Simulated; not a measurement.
**YSi2Ru2: straining the crystal, uniaxial strain along a**

The task here is to estimate one member of a computed series from the others.

The COD entry's cell or inner coordinates are ideal or old and differ from later refinements, so a difference from it is no clean test against experiment.

Program: an electronic-structure code. Level of theory: DFT PBEsol, scalar-relativistic, plane waves, PAW. These are calculated values, not measurements.

## Starting point

The structure is tetragonal, space group I4/mmm (No. 139). The conventional cell has a = 4.136 Å, b = 4.136 Å, c = 9.507 Å, α = 90.00°, β = 90.00°, γ = 90.00°. Y (site symmetry 4/mmm) has 8 Ru at 3.15 Å and 10 Si at 3.18 to 3.50 Å in its first shell of neighbours. Si (site symmetry 4mm) is surrounded by 4 Ru at 2.36 Å and 1 Si at 2.50 Å and 5 Y at 3.18 to 3.50 Å. Ru (site symmetry -4m2) has 4 Si at 2.36 Å in its first shell of neighbours.

Coordinates:

```
CELL_PARAMETERS angstrom
4.13604 0.00000 0.00000
0.00000 4.13604 0.00000
0.00000 0.00000 9.50659
ATOMIC_POSITIONS crystal
Y 0.00000 0.00000 0.00000
Y 0.50000 0.50000 0.50000
Si 0.00000 0.00000 0.36861
Si 0.50000 0.50000 0.13139
Si 0.50000 0.50000 0.86861
Si 0.00000 0.00000 0.63139
Ru 0.00000 0.50000 0.25000
Ru 0.50000 0.00000 0.25000
Ru 0.50000 0.00000 0.75000
Ru 0.00000 0.50000 0.75000
```

The first run:

File input.yaml:

```yaml
crystal:
  lattice:
    - [4.136042715, 0.0, 0.0]
    - [0.0, 4.136042715, 0.0]
    - [0.0, 0.0, 9.5065911574]
  atoms:
    - { symbol: "Y", position: [0.0, 0.0, 0.0] }
    - { symbol: "Y", position: [0.5, 0.5, 0.5] }
    - { symbol: Si, position: [0.0, 0.0, 0.3686143439] }
    - { symbol: Si, position: [0.5, 0.5, 0.1313856561] }
    - { symbol: Si, position: [0.5, 0.5, 0.8686143439] }
    - { symbol: Si, position: [0.0, 0.0, 0.6313856561] }
    - { symbol: Ru, position: [0.0, 0.5, 0.25] }
    - { symbol: Ru, position: [0.5, 0.0, 0.25] }
    - { symbol: Ru, position: [0.5, 0.0, 0.75] }
    - { symbol: Ru, position: [0.0, 0.5, 0.75] }
basis:
  ecutwfc: 420
kpoints:
  mp_grid: { grid: [8, 8, 4] }
hamiltonian:
  xc: pbesol
scf:
  occupations: { method: gaussian, width: 0.1 }
output:
  forces: true
  stress: true
  eigenvalues: true
```

Started as:

```
$ dft run input.yaml --threads 1 --pin off --max-ram 2560MiB --backend cpu --events-out ev --progress --plain --runs-dir out
```

Steps of the session up to this table: The unstrained reference; Strain -2.0 %; Strain +2.0 %; The cell strained by -4.0 %; Strain +4.0 %; The cell strained by -6.0 %; The cell strained by +6.0 %.

One of the session's tables, all rows but one given; the rest of the session is left out.

Lengths are those of the vectors of the cell that was run; stresses in GPa:

| strain (%) | ΔE (meV/atom) | a (Å) | b (Å) | c (Å) |
| --- | --- | --- | --- | --- |
| -6.0 | 34.0 | 3.888 | 4.208 | 9.754 |
| -4.0 | 16.0 | 3.971 | 4.183 | 9.658 |
| -2.0 | ? | ? | ? | ? |
| +0.0 | 0.0 | 4.136 | 4.136 | 9.507 |
| +2.0 | 4.0 | 4.219 | 4.110 | 9.449 |
| +4.0 | 16.5 | 4.301 | 4.084 | 9.405 |
| +6.0 | 37.4 | 4.384 | 4.059 | 9.367 |

**Question.** Estimate the row for strain (%) = -2.0.

Worked estimate for «ΔE (meV/atom)». A straight line through the neighbours (-4.0, 16.0) and (0.0, 0.0) gives 16.0 + (0.0 − 16.0) × (-2.0 + 4.0) / (0.0 + 4.0) = 8.0; a parabola fitted to 4 rows on both sides gives 4.3.

**Answer.** ΔE (meV/atom): 4.2; a (Å): 4.053; b (Å): 4.160; c (Å): 9.574. In «ΔE (meV/atom)» the line misses by +3.8 and the parabola by +0.1.

ΔE is over the unstrained cell. Stress in GPa, positive in compression, on the Cartesian axes of the input. 

Wall-clock times: PBEsol single point (10 atoms), 46 s; PBEsol cell relaxation (7 runs, 5 to 10 atoms), 2.3 to 11 min each. They ran on one thread of Arm Neoverse N1 or Arm Neoverse V1. This isn't a like-for-like benchmark. The hosts were shared, and the program was a development build.
